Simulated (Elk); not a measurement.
Crystal: GaP.

```
CELL_PARAMETERS angstrom
0.00000 2.72525 2.72525
2.72525 0.00000 2.72525
2.72525 2.72525 0.00000
ATOMIC_POSITIONS crystal
Ga 0.00000 0.00000 0.00000
P 0.75000 0.75000 0.75000
```

Base run:

* Program: Elk 11.2.3 (patched build)
* Functional: PBE
* Potentials or basis: APW+lo
* rgkmax: 8
* k mesh: 8 × 8 × 8
* Occupations: fermi-dirac, width 0.05 eV
* Spin: no spin polarisation

Its results: band gap on the k mesh 1.64 eV, indirect (least direct gap 1.82 eV).

Q: The run is repeated on the same cell with these changes: functional from PBE to PBEsol. What comes out?

A: Band gap on the k mesh 1.51 eV, indirect (least direct gap 1.74 eV).

Caveats: some core charge leaks from the spheres.

A k mesh can miss the band edges.

Wall times with 2 atoms in the input: PBEsol band structure, 20 s; PBE band structure, 22 s. They ran on 2 threads of Intel Xeon Platinum 8488C (Sapphire Rapids). This isn't a like-for-like benchmark. The hosts were shared with other jobs.
